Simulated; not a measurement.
TiH: zone-centre modes

The calculation used DFT PBE, scalar-relativistic, plane waves, PAW. Cutoff 420 eV, 16×16×10 k-points (Γ-centred), Fermi-Dirac smearing of 0.15 eV. No spin polarisation. Phonons by linear response, acoustic sum rule imposed.

Equilibrium structure at this level:
```
CELL_PARAMETERS angstrom
2.95402 0.00000 0.00000
0.00000 2.95402 0.00000
0.00000 0.00000 4.59643
ATOMIC_POSITIONS crystal
Ti 0.50000 0.00000 0.50000
Ti 0.00000 0.50000 0.00000
H 0.00000 0.00000 0.25000
H 0.00000 0.00000 0.75000
```

It was relaxed at this level from a Materials Project cell. In a metal, frequencies depend on the k mesh and the smearing, soft modes most.

Question: Is this structure stable against zone-centre distortions?

Answer: Yes, at Γ: no optical mode is imaginary. Strains and other wave vectors aren't tested by this run.

Question: List the optical modes at Γ (i marks imaginary ones).

Answer:
| frequency (cm⁻¹) | degeneracy |
| --- | --- |
| 189 | 2 |
| 255 | 1 |
| 1262 | 2 |
| 1294 | 2 |
| 1320 | 1 |
| 1415 | 1 |

Run time: the PBE phonon run behind this needed 2 min of wall time on one thread of Intel Xeon Platinum 8488C (Sapphire Rapids), with a peak memory of 1.4 GiB. The host was shared with other jobs. The program was a development build.
